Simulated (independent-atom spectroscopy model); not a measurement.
Ti₂InN: X-ray fluorescence

Material: Ti₂InN, density 6.498 g/cm³ (from a DFT-relaxed cell). Calculated with the Sherman equation for a thick sample under monochromatic light: primary fluorescence only, ideal detector. Only a fixed set of main lines is modelled (Kα, Kβ; from Sc Lℓ, Lη, Lα, Lβ1-4,6,15, Lγ1-3; from Gd Mα and Mβ, which are rough), and Siegbahn partners within 80 eV are merged at their weighted mean. Lines under 1 keV or 0.3 % are left out.

Conditions: 17.479 keV photons, incidence 45°, take-off 45° from the surface.

```tsv
energy (keV)	assignment	relative intensity	depth (μm)
2.905	In Lℓ	1.0	2.1
3.112	In Lη	0.38	2.5
3.286	In Lα1,2	36.0	2.9
3.487	In Lβ1	17.0	3.3
3.559	In Lβ3,4	9.3	3.5
3.608	In Lβ6	0.33	3.6
3.714	In Lβ2,15	5.3	3.9
3.922	In Lγ1	1.1	1.9
4.160	In Lγ2,3	0.85	1.7
4.509	Ti Kα1,2	100.0	1.8
4.932	Ti Kβ1,3	16.1	2.2
```

The depth is the 1/e sampling depth of each line in this geometry.

Problem. How do the shares of the listed intensity compare with the atomic fractions?

Solution. Ti: 61.9 % of the intensity, 50.0 % of the atoms; In: 38.1 % of the intensity, 25.0 % of the atoms. Excitation, fluorescence yield and absorption in the matrix differ from line to line. No peak is listed for N (not excited, outside the range or under the cut).
